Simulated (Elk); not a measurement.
**PrAg: density and ELF between two neighbours**

```yaml
crystal:
  lattice:
    - [3.78000, 0.00000, 0.00000]
    - [0.00000, 3.78000, 0.00000]
    - [0.00000, 0.00000, 3.78000]
  atoms:
    - { symbol: Pr, position: [0.50000, 0.50000, 0.50000] }
    - { symbol: Ag, position: [0.00000, 0.00000, 0.00000] }
```

Atoms are numbered in the order listed.

The conventional cell has a = 3.780 Å, b = 3.780 Å, c = 3.780 Å, α = 90.00°, β = 90.00°, γ = 90.00°. Pr (atom 1) has 8 Ag at 3.27 Å as nearest neighbours. Ag (atom 2) has 8 Pr at 3.27 Å as nearest neighbours.

The cell comes from COD entry 1509511, which wasn't checked; take it as a given geometry.

Where the f shell is localised, expect the real compound to differ from this run without U.

Runs of this kind can end on a higher state of the open shell or of the magnetic order, so this needn't be the ground state of the method.

Spin–orbit coupling is left out, though it moves levels of the heavy atoms by tenths of an eV or more.

Theory: DFT, PBE, all-electron APW+lo, Dirac cores, scalar-relativistic bands (Elk 11.2.3 with local patches).

Sampling and basis: a Γ-centred 9×9×9 k mesh, Fermi–Dirac smearing of 0.0816 eV, R·Kmax = 8 on the mean sphere radius, lmax = 10, spin-polarised from start moments Pr1 up, ending with a cell moment of 2.51 μB; no run of a second program bears this one out, and levels, gaps and moments can depend on Elk's basis and start.

The line runs from the nucleus of Ag2 to its nearest neighbour, Pr1 or a periodic image of it, 3.274 Å away.

Sphere radii: Pr 2.80, Ag 2.60 bohr.

The ELF can kink where the line crosses a sphere's surface.

Rows next to the minimum are withheld:

| x (Å) | density (e/Å³) | ELF | spin density (μB/Å³) |
| --- | --- | --- | --- |
| 0.111 | 638 | 0.37 | -0.0669 |
| 0.277 | 42.5 | 0.26 | -0.0039 |
| 0.444 | 14.2 | 0.68 | -0.0136 |
| 0.610 | 5.85 | 0.71 | -0.00887 |
| 0.777 | 2.07 | 0.50 | -0.00363 |
| 0.943 | 0.823 | 0.32 | -0.000244 |
| 1.110 | 0.398 | 0.25 | 0.00187 |
| 2.108 | 0.407 | 0.41 | 0.0272 |
| 2.275 | 0.831 | 0.63 | 0.0561 |
| 2.441 | 1.67 | 0.63 | 0.128 |
| 2.608 | 3.27 | 0.34 | 0.315 |
| 2.774 | 9.84 | 0.35 | 0.841 |
| 2.941 | 50.6 | 0.74 | 2.24 |
| 3.107 | 284 | 0.51 | 2.99 |

Task: Where is the density lowest on the line, and how low?

Result: 0.15 e/Å³, about 1.66 Å from Ag2, where the ELF is 0.14.

Time and hardware: the Elk run behind this (2 atoms in its input) needed 81 s of wall time on one thread of AMD EPYC 9R45 (Zen 5). The command was `OMP_NUM_THREADS=1 elk`. The host was shared with other jobs.
